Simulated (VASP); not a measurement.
Crystal: LaAgSb2.

```
La Ag Sb
1.0
     4.40346    0.00000    0.00000
     0.00000    4.40346    0.00000
     0.00000    0.00000   11.06682
La Ag Sb
2 2 4
Cartesian
  0.0000 2.2017 2.9105
  2.2017 0.0000 8.1563
  0.0000 0.0000 0.0000
  2.2017 2.2017 0.0000
  0.0000 2.2017 9.2221
  2.2017 0.0000 1.8447
  0.0000 0.0000 5.5334
  2.2017 2.2017 5.5334
```

The cell is a database's computed one.

| Quantity | Value |
| --- | --- |
| Program | VASP 6.6.1 |
| Task | relaxation of cell and atoms |
| Functional | PBE |
| Potentials or basis | VASP PAW PBE potentials, release 64 (La, Ag, Sb) |
| Cutoff | 600 eV |
| k mesh | 8 × 8 × 4 |
| Occupations | methfessel-paxton, width 0.1 eV |
| Spin | no spin polarisation |

At the start: pressure 0.5 GPa; volume 26.82 Å³/atom.

Q: How do energy, volume and symmetry change on relaxing?

A: Over 6 steps the energy falls by 2.4 meV/atom and the volume is 26.88 Å³/atom (+0.2 %); space group P4/nmm (No. 129, to 0.05 Å).

Step by step:
```tsv
step	energy change (eV)	largest force (eV/Å)	pressure (GPa)	volume (Å³)
1	0.0000	0.2476	0.49	214.59
2	-0.0087	0.1412	-0.40	217.15
3	-0.0087	0.1443	-0.38	217.08
4	-0.0153	0.0841	-0.22	216.30
5	-0.0194	0.0037	0.00	215.11
6	-0.0194	0.0088	0.02	215.03
```

Final structure:
```
La Ag Sb
1.0
     4.42716    0.00000    0.00000
     0.00000    4.42716    0.00000
     0.00000    0.00000   10.97130
La Ag Sb
2 2 4
Direct
  0.00000 0.50000 0.26020
  0.50000 0.00000 0.73980
  0.00000 0.00000 0.00000
  0.50000 0.50000 0.00000
  0.00000 0.50000 0.82925
  0.50000 0.00000 0.17075
  0.00000 0.00000 0.50000
  0.50000 0.50000 0.50000
```

Timing: the PBE cell relaxation behind this (8 atoms in its input) needed 31 min of wall time on 2 MPI ranks of Intel Xeon Platinum 8175M (Skylake/Cascade Lake). Launch command: `mpirun -np 2 vasp_std > vasp.out`. The host was shared, so the time is rough.
